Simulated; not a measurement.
YSb:

```xyz
2
Lattice="0.0000 3.0950 3.0950 3.0950 0.0000 3.0950 3.0950 3.0950 0.0000" Properties=species:S:1:pos:R:3 pbc="T T T"
Sb    0.0000    0.0000    0.0000
Y     3.0950    3.0950    3.0950
```

Base run:

* Program: an electronic-structure code
* Functional: PBEsol
* Potentials or basis: all-electron LAPW, scalar-relativistic
* Cutoff: 182 eV (chosen from the basis error)
* Basis error allowed: 0.001 eV/atom
* k mesh: 8 × 8 × 8
* Occupations: fermi-dirac, width 0.05 eV
* Spin: no spin polarisation

Its results: pressure -2.1 GPa.

**Question.** The run is repeated on the same cell with these changes: functional from PBEsol to r2SCAN. What comes out?

**Answer.** Pressure 0.6 GPa.

Cost: of two timed runs behind this, the shorter took 9.3 s of wall time and the longer 19 s, on one thread of AMD EPYC 7R43 (Zen 3) or Intel Xeon Platinum 8488C (Sapphire Rapids). Shared hosts; development build.
